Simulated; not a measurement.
**What is wrong with this input? (TiAl2)**

Someone meant to compute TiAl2 with PBE, plane waves and PAW and wrote this input.

```yaml
crystal:
  lattice:
    - [1.97955, -6.0472, 0.0]
    - [1.97955, 6.0472, 0.0]
    - [0.0, 0.0, 4.0315]
  atoms:
    - { symbol: Ti, position: [0.649, 0.351, 0.0] }
    - { symbol: Ti, position: [0.351, 0.649, 0.0] }
    - { symbol: Al, position: [0.0, 0.0, 0.0] }
    - { symbol: Al, position: [0.824, 0.176, 0.5] }
    - { symbol: Al, position: [0.176, 0.824, 0.5] }
    - { symbol: Al, position: [0.5, 0.5, 0.5] }
basis:
  ecutwfc: 420
kpoints:
  mp_grid: { grid: [10, 10, 10] }
hamiltonian:
  xc: pbe
scf:
  occupations: { method: gaussian, width: 0.1 }
  max_iter: 2
  convergence: { accept_max_iter: true }
  initial_density: { chi_scale: 0, normalization: atom }
output:
  forces: true
  stress: true
  eigenvalues: true
```

Command:

```bash
dft run input.yaml --threads 1 --pin off --max-ram 2560MiB --backend cpu --events-out ev --progress --plain --runs-dir out
```

Output, shortened (HF is the Harris–Foulkes energy, dr2 the density residual in eV):

```text
Warning: output.stress: scf.convergence.accept_max_iter lets an SCF close with its threshold on dr2 unmet. What such a close leaves in the stress no threshold then bounds, and a free energy that looks settled does not show it. To mend it, remove scf.convergence.accept_max_iter
Pseudopotential: Ti, paw, valence charge 12, recommended cutoff 420 eV (normal)
Pseudopotential: Al, paw, valence charge 3, recommended cutoff 420 eV (normal)
Crystal: 6 atoms, lattice volume = 96.520 Å³
Basis set: ecut = 420 eV, 1899 PW (Γ), exchange–correlation on 90×90×54 points (8 copies of the dense FFT grid, shifted against one another)
Bands: 24, of which v1, the nominal top of the filled ones, is band 18 counted from 1 (17 counted from 0)
Symmetry: 8 space group operations
Space group: Cmmm (ITA 65), of the structure as read, at distance tolerance 4.6e-5 Å
k-points: 186 of 1000
Initial density: superposition of atomic densities
SCF iter   1: HF=-7152.320724 eV  Δρ=3.41e-2  dr2=1.27e0
SCF iter   2: F=-7151.721308 eV  HF=-7152.034213 eV  Δρ=1.94e-2  dr2=5.10e-1
stopped at the declared iteration budget: scf.max_iter = 2 spent with dr2 = 5.1e-1 eV against the standard gate 1.0e-7 eV (scf.convergence.accept_max_iter; the run is reported unconverged — every observable carries the unconverged density's error)
SCF 1 stopped at its iteration budget after 2 iterations (unconverged): F = -7151.721308 eV  dr2 = 5.10e-1
SCF stopped at the declared iteration budget after 2 iterations (unconverged)
Free energy (F): -7151.721308 eV
E sigma→0 (E₀):  -7151.715423 eV
Entropy (-TS):   -0.011770 eV (-1.962 meV/atom)
Fermi energy:    10.086320 eV
--- Forces (eV/Å), atoms counted from 1 ---
  atom   1  Ti    -0.00000000    -0.85819160     0.00000000
  atom   2  Ti     0.00000000     0.85819160     0.00000000
  atom   3  Al    -0.00000000    -0.00000000     0.00000000
  atom   4  Al     0.00000000    -0.08465650     0.00000000
  atom   5  Al    -0.00000000     0.08465650     0.00000000
  atom   6  Al     0.00000000     0.00000000     0.00000000
--- Stress (GPa, compression-positive) ---
       -0.574711      -0.000000       0.000000
       -0.000000       0.874189      -0.000000
        0.000000      -0.000000      -1.668270
  P = ⅓ Tr σ = -0.4563 GPa (-4.563 kbar)
```

**Question.** Which fault does the input hold?
A. An unconverged density accepted at the iteration limit
B. A smearing wider than the gap allows
C. An atom listed twice
D. A cutoff meant in rydberg typed as eV
E. Two atoms' positions swapped

**Answer.** A. The numbers come from a density that isn't self-consistent. The cure is a higher limit and no acceptance.

Mended input, as a difference (which also takes the starting density of the reference run):

```diff
 scf:
-  max_iter: 2
-  convergence: { accept_max_iter: true }
-  initial_density: { chi_scale: 0, normalization: atom }
```

With the mended input the run converges and gives a largest force of 0.887 eV/Å, a pressure of -0.07 GPa.

Time of the mended run: 49 s on 1 thread of Intel(R) Xeon(R) Processor @ 2.50GHz (Skylake/Cascade Lake), on a shared host, peak memory 0.61 GiB.